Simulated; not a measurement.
TiAu: course of a relaxation

Theory: DFT r2SCAN, scalar-relativistic, plane waves, PAW. Run with 500 eV cutoff, 14×14×14 k-mesh, Gaussian smearing of 0.10 eV, no spin polarisation.

What was changed in ScHg: Hg → Au, Sc → Ti on all its sites, cell and atoms relaxed.

Spin–orbit coupling is left out, which can shift energies with elements as heavy as these.

Command:

```bash
dft run input.yaml --threads 1 --pin off --max-ram 2560MiB --backend cpu --events-out ev --progress --plain --runs-dir out
```

Input:

```yaml
crystal:
  lattice:
    - [3.2434756346, 0.0, 0.0]
    - [0.0, 3.2434756346, 0.0]
    - [0.0, 0.0, 3.2434756346]
  atoms:
    - { symbol: Ti, position: [0.5, 0.5, 0.5] }
    - { symbol: Au, position: [0.0, 0.0, 0.0] }
basis:
  ecutwfc: 500
kpoints:
  mp_grid: { grid: [14, 14, 14] }
hamiltonian:
  xc: r2scan
scf:
  occupations: { method: gaussian, width: 0.1 }
output:
  forces: true
  stress: true
  eigenvalues: true
  write_density: true
  write_potential: true
  elf: true
  volumetric_format: npy
relax:
  adjacent_minimum: "off"
  f_tol: 0.01
  max_steps: 60
  cell: { stress_tol: 0.1 }
```

F is the free energy. Steps run on the plane waves of an earlier cell, but the last one, and at times one on the way, on a freshly chosen basis, so a repeated geometry can differ a little in energy.

Steps:

```csv
step,F − F(1) (eV),largest force component (eV/Å),V (Å³/atom),P (GPa)
1,0.0000,0.000,17.061,-0.23
2,0.0000,0.000,16.993,0.40
3,-0.0001,0.000,17.035,0.00
4,0.0000,0.000,17.035,0.00
```

Relaxed structure:

```xyz
2
Lattice="3.2419 0.0000 0.0000 0.0000 3.2419 0.0000 0.0000 0.0000 3.2419" Properties=species:S:1:pos:R:3 pbc="T T T"
Ti    1.6209    1.6209    1.6209
Au    0.0000    0.0000    0.0000
```

The structure is cubic, space group Pm-3m (No. 221). The conventional cell has a = 3.242 Å, b = 3.242 Å, c = 3.242 Å, α = 90.00°, β = 90.00°, γ = 90.00°. Ti (site symmetry m-3m) has 8 Au at 2.81 Å as nearest neighbours. Au (site symmetry m-3m) is surrounded by 8 Ti at 2.81 Å.

The run converged. Time: 18 s on 1 thread of Intel(R) Xeon(R) 6975P-C (Granite Rapids), on a shared host, peak memory 0.53 GiB.